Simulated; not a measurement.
Level of theory: DFT PBE, scalar-relativistic, plane waves, PAW. All cells share a 420 eV cutoff and Γ-centred k meshes spaced at most about 0.3 Å⁻¹ (2π included). No spin polarisation.

Each guess is relaxed in cell and atoms at zero pressure, on a coarse mesh first where it starts far from rest and then on a converged one. The steps can't lower the symmetry of the start, but it can rise. Energies are static (0 K, no zero-point motion).

This guess for BaS isn't its lowest structure:

Space group P6_3mc (No. 186). a = 5.009 Å, b = 5.009 Å, c = 8.241 Å, α = 90.00°, β = 90.00°, γ = 120.00°
```json
{"atom": "Ba", "site": "2b", "symmetry": "3m.", "x": "0.3333", "y": "0.6667", "z": "0.3731"}
{"atom": "S", "site": "2b", "symmetry": "3m.", "x": "0.3333", "y": "0.6667", "z": "0.0000"}
```

Task: What does it relax into?

Result: P6_3mc at 44.8 Å³/atom → P6_3/mmc at 40.0 Å³/atom. Conventional cell: a = 5.381 Å, c = 6.384 Å. Around Ba lie 5 S at 3.11–3.19 Å; S is surrounded by 5 Ba at 3.11–3.19 Å.

```
Ba S
1.0
     5.38132    0.00000    0.00000
    -2.69066    4.66036    0.00000
     0.00000    0.00000    6.38418
Ba S
2 2
Direct
  0.33333 0.66667 0.25000
  0.66667 0.33333 0.75000
  0.33333 0.66667 0.75000
  0.66667 0.33333 0.25000
```

Task: How far does this end lie above the lowest form of BaS relaxed in the same way, and what is that form?

Result: It lies 100 meV/atom above the lowest of the 7 forms computed, a structure that the Crystallography Open Database (COD) lists, of the rock salt type. Space group Fm-3m (No. 225), cubic, a = 6.429 Å. Ba has 6 S at 3.21 Å; S has 6 Ba at 3.21 Å. That form has 33.2 Å³/atom and a gap of 2.23 eV on its mesh; the guess's end has 2.56 eV. Counting S atoms around Ba (those within 1.25 times the shortest such distance or 1.15 times the sum of covalent radii), the guess's end has Ba 5 and the lowest form has Ba 6. Shaken at random and relaxed again, the guess's end came back.

Kohn–Sham gaps at this level usually fall short of measured ones. Some structure types and database cells were kept out of the candidates from the start, so a known form may be missing.
